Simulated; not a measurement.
Structure: CdIn2Te4 (started from an entry of an open crystallographic database), at its r2SCAN minimum. It is tetragonal, I-4 (No. 82); conventional cell a = 6.358 Å, c = 12.583 Å, 36.33 Å³ an atom. Cd has 4 Te at 2.85 Å; In has 4 Te at 2.82 Å; Te has 2 In at 2.82 Å and 1 Cd at 2.85 Å.

4 runs of a PAW code on this cell differ in the functional (and in the settings that go with it). Levels are in eV from each run's valence top; v1 is the last filled band, c1 the first empty one.

Run A, mean stress -0.3 GPa (compression positive):

| point | v4 | v3 | v2 | v1 | c1 | c2 |
| --- | --- | --- | --- | --- | --- | --- |
| Γ | -1.91 | -0.11 | 0.00 | 0.00 | 2.25 | 3.20 |
| X | -0.93 | -0.69 | -0.60 | -0.53 | 2.66 | 2.78 |
| P | -0.99 | -0.91 | -0.68 | -0.64 | 3.00 | 3.22 |
| N | -1.61 | -1.36 | -1.02 | -0.58 | 3.76 | 4.04 |

Run B, mean stress +1.1 GPa (compression positive):

| point | v4 | v3 | v2 | v1 | c1 | c2 |
| --- | --- | --- | --- | --- | --- | --- |
| Γ | -1.70 | -0.10 | 0.00 | 0.00 | 0.93 | 1.85 |
| X | -0.84 | -0.62 | -0.52 | -0.48 | 1.33 | 1.45 |
| P | -0.88 | -0.82 | -0.62 | -0.57 | 1.67 | 1.87 |
| N | -1.46 | -1.20 | -0.93 | -0.49 | 2.33 | 2.59 |

Run C, mean stress -0.1 GPa (compression positive):

| point | v4 | v3 | v2 | v1 | c1 | c2 |
| --- | --- | --- | --- | --- | --- | --- |
| Γ | -1.86 | -0.10 | 0.00 | 0.00 | 1.66 | 2.55 |
| X | -0.91 | -0.67 | -0.58 | -0.51 | 2.04 | 2.15 |
| P | -0.96 | -0.89 | -0.66 | -0.62 | 2.36 | 2.58 |
| N | -1.56 | -1.31 | -0.99 | -0.55 | 3.09 | 3.37 |

Run D, mean stress 0.0 GPa (compression positive):

| point | v4 | v3 | v2 | v1 | c1 | c2 |
| --- | --- | --- | --- | --- | --- | --- |
| Γ | -1.75 | -0.10 | 0.00 | 0.00 | 1.35 | 2.14 |
| X | -0.87 | -0.63 | -0.53 | -0.46 | 1.68 | 1.77 |
| P | -0.90 | -0.84 | -0.62 | -0.57 | 1.98 | 2.20 |
| N | -1.49 | -1.22 | -0.95 | -0.50 | 2.65 | 2.91 |

Task: Match the runs to PBE, r2SCAN, HSE06, PBE0.

Result: A is PBE0, B is PBE, C is HSE06, D is r2SCAN. In order of the gap: PBE 0.93, r2SCAN 1.35, HSE06 1.66, PBE0 2.25 eV.

The values are computed, spin-unpolarised, and not measurements.

No spin-orbit coupling is included; it can move band edges with weight on the heavy atoms by tenths of an eV.

The stress of a hybrid is loosely converged in these runs.

Wall time of the runs with 7 atoms in the input: PBE band structure, 65 s on 2 threads; r2SCAN single point, 67 s on 2 threads; PBE relaxation, 2.3 min on 2 threads; HSE06 single point, 3.3 min on one NVIDIA H100 GPU, with 2 threads; r2SCAN relaxation, 3.5 min on 2 threads; PBE0 single point, 4.4 min on one NVIDIA H100 GPU, with 2 threads. They ran on 2 threads of AMD EPYC 7R13 (Zen 3), plus one NVIDIA H100 GPU for 2 of the runs. Each time covers all that its run computed. The hosts were shared, so the times are rough. The program was a development build.
